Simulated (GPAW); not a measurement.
# CdSe (Cadmoselite) (P6_3mc) in GPAW: notebook, part 2 of 2

GPAW 26.7.0. Earlier steps stand in the parts before.

**3. Relaxation of cell and atoms, revTPSS+D3, target pressure -2 GPa, at which the enthalpy is minimised**

File run.py:

```python
from ase.calculators.mixing import SumCalculator
from ase.filters import FrechetCellFilter
from ase.io import read, write
from ase.optimize import BFGS
from ase.units import GPa
from dftd3.ase import DFTD3
from gpaw import GPAW, PW

atoms = read('CdSe.xyz')

calc = GPAW(mode=PW(600),
            xc='MGGA_X_REVTPSS+MGGA_C_REVTPSS',
            kpts={'size': (5, 5, 3), 'gamma': True},
            occupations={'name': 'fermi-dirac', 'width': 0.05},
            nbands=31,
            convergence={'density': 1e-05, 'energy': 1e-05},
            eigensolver='davidson',
            maxiter=150,
            txt='gpaw.txt')
atoms.calc = SumCalculator([calc, DFTD3(method='revtpss', damping='d3zero')])
opt = BFGS(FrechetCellFilter(atoms, scalar_pressure=-2 * GPa), trajectory='relax.traj', logfile='-')
done = opt.run(fmax=0.05, steps=40)
calc.write('gs.gpw')
write('result.traj', atoms)
print('Converged:', done)
print('Cell:', atoms.cell.cellpar().round(4))
print('Volume:', round(atoms.get_volume(), 4))
print(atoms.get_scaled_positions().round(5))
```

File CdSe.xyz:

```xyz
4
Lattice="4.3000000000 0.0000000000 0.0000000000 -2.1500000000 3.7239092363 0.0000000000 0.0000000000 0.0000000000 7.0200000000" Properties=species:S:1:pos:R:3 pbc="T T T"
Cd     2.1500000002      1.2413030786      3.5100000000
Cd    -0.0000000002      2.4826061577      0.0000000000
Se     2.1500000002      1.2413030786      6.2127000000
Se    -0.0000000002      2.4826061577      2.7027000000
```

Potentials or basis: GPAW PAW data sets (gpaw-data 1.2.1), pw.

On the command line:

```sh
OMP_NUM_THREADS=1 python run.py
```

Results (log left out):

```
Free energy                                            : 43.2066 eV
Relaxed volume                                         : 28.03 Å³/atom
Relaxed cell                                           : a = 4.313 Å, b = 4.313 Å, c = 6.960 Å, α = 90.00°, β = 90.00°, γ = 120.00°
Space group after relaxing (to 0.05 Å)                 : P6_3mc (No. 186)
Energy change on relaxing (the enthalpy is what falls) : -5.1 meV/atom
Ionic steps                                            : 3
Pressure after relaxing                                : -2.1 GPa
Largest force after relaxing                           : 0.046 eV/Å
Band gap on the k mesh                                 : 0.88 eV, direct
Dispersion energy per atom                             : -0.380 eV
```

Forces in eV/Å, atoms in the order of the input:
```
Cd   0.000  0.000 -0.045
Cd   0.000  0.000 -0.046
Se   0.000  0.000  0.045
Se   0.000  0.000  0.046
```

Stress tensor (GPa, compression positive):
```
-2.17  0.00  0.00
 0.00 -2.17  0.00
 0.00  0.00 -2.02
```

Step by step:
```csv
step,energy change (eV),largest force (eV/Å),pressure (GPa),volume (Å³)
1,0.0000,0.2312,-2.14,112.41
2,-0.0048,0.2002,-2.15,112.38
3,-0.0204,0.0457,-2.12,112.13
```

Final structure:
```
Cd Se
1.0
     4.31327    0.00000    0.00000
    -2.15664    3.73540    0.00000
     0.00000    0.00000    6.95953
Cd Se
2 2
Direct
  0.66667 0.33333 0.50363
  0.33333 0.66667 0.00363
  0.66667 0.33333 0.88137
  0.33333 0.66667 0.38137
```

Levels at points of the mesh, in eV from the valence-band top:
| k point | band 14 | band 15 | band 16 | band 17 | band 18 | band 19 | band 20 | band 21 | band 22 | band 23 |
| --- | --- | --- | --- | --- | --- | --- | --- | --- | --- | --- |
| (0.00, 0.00, 0.00) | -0.80 | -0.80 | -0.01 | 0.00 | 0.00 | 0.88 | 2.31 | 6.00 | 6.00 | 6.44 |

Caveat: the real-space grid changes only in steps as the cell moves; the PAW data sets were made with another functional, which shifts forces and pressure a little.

**4. Relaxation of cell and atoms, PBE**

File run.py:

```python
from ase.filters import FrechetCellFilter
from ase.io import write
from ase.optimize import FIRE
from ase.spacegroup import crystal
from gpaw import GPAW, PW

# Cd 2b
# Se 2b
atoms = crystal(['Cd', 'Se'],
                basis=[[0.6666666667, 0.3333333333, 0.5],
                       [0.6666666667, 0.3333333333, 0.885]],
                spacegroup=186, setting=1,  # P6_3mc
                cellpar=[4.3, 4.3, 7.02, 90.0, 90.0, 120.0],
                primitive_cell=True)

calc = GPAW(mode=PW(600),
            xc='PBE',
            kpts={'size': (5, 5, 3), 'gamma': True},
            occupations={'name': 'fermi-dirac', 'width': 0.05},
            nbands=31,
            convergence={'density': 1e-06, 'energy': 1e-06, 'eigenstates': 1e-10},
            maxiter=150,
            txt='gpaw.txt')
atoms.calc = calc
opt = FIRE(FrechetCellFilter(atoms), trajectory='relax.traj', logfile='-')
done = opt.run(fmax=0.01, steps=100)
calc.write('gs.gpw')
write('result.traj', atoms)
print('Converged:', done)
print('Cell:', atoms.cell.cellpar().round(4))
print('Volume:', round(atoms.get_volume(), 4))
print(atoms.get_scaled_positions().round(5))
```

On the command line:

```sh
OMP_NUM_THREADS=1 python run.py
```

Hardware: 1 thread of Intel Xeon Platinum 8488C (Sapphire Rapids), shared host.

The run converged. Its results:

```
Free energy                            : -11.3692 eV
Relaxed volume                         : 29.65 Å³/atom
Relaxed cell                           : a = 4.384 Å, b = 4.384 Å, c = 7.126 Å, α = 90.00°, β = 90.00°, γ = 120.00°
Space group after relaxing (to 0.05 Å) : P6_3mc (No. 186)
Energy gained by relaxing              : 17.5 meV/atom
Ionic steps                            : 29
Pressure after relaxing                : 0.0 GPa
Largest force after relaxing           : 0.007 eV/Å
Band gap on the k mesh                 : 0.55 eV, direct
```

Forces on the atoms (eV/Å):
```
Cd   0.000  0.000  0.007
Cd   0.000  0.000  0.007
Se   0.000  0.000 -0.007
Se   0.000  0.000 -0.007
```

Stress tensor (GPa, compression positive):
```
-0.05  0.00  0.00
 0.00 -0.05  0.00
 0.00  0.00  0.05
```

The path:
| step | energy change (eV) | largest force (eV/Å) | pressure (GPa) | volume (Å³) |
| --- | --- | --- | --- | --- |
| 1 | 0.0000 | 0.2848 | 2.82 | 112.41 |
| 2 | -0.0110 | 0.2547 | 2.59 | 112.83 |
| 3 | -0.0290 | 0.1977 | 2.16 | 113.64 |
| 4 | -0.0482 | 0.1204 | 1.59 | 114.78 |
| 5 | -0.0623 | 0.0328 | 0.95 | 116.19 |
| 6 | -0.0679 | 0.0506 | 0.29 | 117.80 |
| 7 | -0.0657 | 0.1030 | -0.31 | 119.42 |
| 8 | -0.0659 | 0.1000 | -0.30 | 119.41 |
| 9 | -0.0662 | 0.0942 | -0.30 | 119.38 |
| 10 | -0.0667 | 0.0857 | -0.29 | 119.34 |
| 11 | -0.0673 | 0.0748 | -0.27 | 119.29 |
| 12 | -0.0679 | 0.0619 | -0.25 | 119.23 |
| 13 | -0.0685 | 0.0474 | -0.23 | 119.16 |
| 14 | -0.0690 | 0.0318 | -0.20 | 119.07 |
| 15 | -0.0694 | 0.0139 | -0.16 | 118.97 |
| 16 | -0.0697 | 0.0058 | -0.11 | 118.84 |
| 17 | -0.0697 | 0.0250 | -0.05 | 118.67 |
| 18 | -0.0697 | 0.0248 | -0.05 | 118.67 |
| 19 | -0.0697 | 0.0243 | -0.05 | 118.67 |
| 20 | -0.0697 | 0.0237 | -0.05 | 118.67 |
| 21 | -0.0697 | 0.0228 | -0.04 | 118.67 |
| 22 | -0.0697 | 0.0218 | -0.04 | 118.66 |
| 23 | -0.0697 | 0.0205 | -0.04 | 118.66 |
| 24 | -0.0697 | 0.0191 | -0.04 | 118.65 |
| 25 | -0.0698 | 0.0174 | -0.04 | 118.64 |
| 26 | -0.0698 | 0.0153 | -0.03 | 118.63 |
| 27 | -0.0698 | 0.0128 | -0.03 | 118.62 |
| 28 | -0.0698 | 0.0099 | -0.02 | 118.61 |
| 29 | -0.0698 | 0.0066 | -0.02 | 118.59 |

Final structure:
```
Cd Se
1.0
     4.38366    0.00000    0.00000
    -2.19183    3.79636    0.00000
     0.00000    0.00000    7.12620
Cd Se
2 2
Direct
  0.66667 0.33333 0.50417
  0.33333 0.66667 0.00417
  0.66667 0.33333 0.88083
  0.33333 0.66667 0.38083
```

Levels at points of the mesh, in eV from the valence-band top:
```tsv
k point	band 14	band 15	band 16	band 17	band 18	band 19	band 20	band 21	band 22	band 23
(0.00, 0.00, 0.00)	-0.70	-0.70	-0.03	0.00	0.00	0.55	2.11	5.82	5.82	6.14
```

Caveat: the real-space grid changes only in steps as the cell moves. PBE usually gives volumes a little too large and moduli too small.

**5. Single point, PBE**

File run.py:

```python
from ase.dft.bandgap import bandgap
from ase.io import read, write
from ase.units import GPa
from gpaw import GPAW, PW

atoms = read('POSCAR')

calc = GPAW(mode=PW(500),
            xc='PBE',
            kpts={'size': (6, 6, 3), 'gamma': True},
            occupations={'name': 'fermi-dirac', 'width': 0.05},
            nbands=31,
            convergence={'density': 1e-05, 'energy': 1e-05},
            maxiter=80,
            txt='gpaw.txt')
atoms.calc = calc
energy = atoms.get_potential_energy()
forces = atoms.get_forces()
stress = atoms.get_stress()
calc.write('gs.gpw')
write('result.traj', atoms)
print(f'Energy: {energy:.6f} eV')
print('Forces (eV/A):')
print(forces.round(4))
print('Stress (GPa):', (stress / GPa).round(3))
print('Fermi level:', round(calc.get_fermi_level(), 4), 'eV')
print(f'Gap: {bandgap(calc)[0]:.4f} eV, direct: {bandgap(calc, direct=True)[0]:.4f} eV')
```

File POSCAR:

```
CdSe
1.0
    4.3000000000      0.0000000000      0.0000000000
   -2.1500000000      3.7239092363      0.0000000000
    0.0000000000      0.0000000000      7.0200000000
Cd Se
2 2
Direct
    0.6666666667      0.3333333333      0.5000000000
    0.3333333333      0.6666666667      0.0000000000
    0.6666666667      0.3333333333      0.8850000000
    0.3333333333      0.6666666667      0.3850000000
```

On the command line:

```sh
OMP_NUM_THREADS=1 python run.py
```

Hardware: 1 thread of Arm Neoverse V2, shared host.

It converged, with:

```yaml
Free_energy: -11.2899 eV
Pressure: 2.5 GPa
Largest_force: 0.282 eV/Å
Band_gap_on_the_k_mesh: 0.70 eV, direct
```

Forces on the atoms (eV/Å):
```
Cd   0.000  0.000  0.282
Cd   0.000  0.000  0.282
Se   0.000  0.000 -0.282
Se   0.000  0.000 -0.282
```

Stress tensor (GPa, compression positive):
```
3.20 0.00 0.00
0.00 3.20 0.00
0.00 0.00 1.21
```

Levels at points of the mesh, in eV from the valence-band top:
| k point | band 16 | band 17 | band 18 | band 19 | band 20 | band 21 |
| --- | --- | --- | --- | --- | --- | --- |
| (0.00, 0.00, 0.00) | -0.01 | 0.00 | 0.00 | 0.70 | 2.11 | 5.86 |
| (0.50, 0.50, 0.00) | -1.87 | -1.24 | -0.84 | 3.22 | 3.31 | 4.80 |

Caveat: the cutoff is short for stress and forces, so pressures can be off by a GPa or more.

**6. Overview**

| task | level | cell | k mesh | cutoff (eV) | maxiter | optimizer | fmax | max steps | eigensolver | gap on the mesh (eV) | pressure (GPa) | relaxed volume (Å³/atom) | largest force (eV/Å) |
| --- | --- | --- | --- | --- | --- | --- | --- | --- | --- | --- | --- | --- | --- |
| relaxation of cell and atoms | PBE+D3(BJ) | relaxed | 5 × 5 × 3 | 600 | 150 | BFGS | 0.01 eV/Å | 100 | - | 0.63 | 0.0 | 28.47 | 0.01 |
| relaxation of cell and atoms | revTPSS+D3 | relaxed to -2 GPa | 5 × 5 × 3 | 600 | 150 | BFGS | 0.05 eV/Å | 40 | davidson | 0.88 | -2.1 | - | 0.05 |
| relaxation of cell and atoms | PBE | relaxed | 5 × 5 × 3 | 600 | 150 | FIRE | 0.01 eV/Å | 100 | - | 0.55 | 0.0 | 29.65 | 0.01 |
| single point | PBE | as given | 6 × 6 × 3 | 500 | 80 | - | - | - | - | 0.70 | 2.5 | - | 0.28 |

Alike in all rows: potentials or basis GPAW PAW data sets (gpaw-data 1.2.1), pw; no spin polarisation; smearing fermi-dirac 0.05 eV.

Caveats: the real-space grid changes only in steps as the cell moves (some runs); the PAW data sets were made with another functional, which shifts forces and pressure a little (some runs); the cutoff is short for stress and forces, so pressures can be off by a GPa or more (some runs).

Absolute energies hang on the potentials; compare differences alone.

**7. How close it comes**

Step 5. A measured gap of CdSe is 1.841 eV (2 K; a printed reference work, data compilation); the calculated 0.70 eV misses it by -1.15 eV. So large a miss can be the level of theory's own, or it may mean another phase, state or a wrong row. Spin-orbit coupling on Cd, Se is left out. The value is that of PBE, without temperature or zero-point motion. Semilocal functionals fall short of measured gaps as a rule.
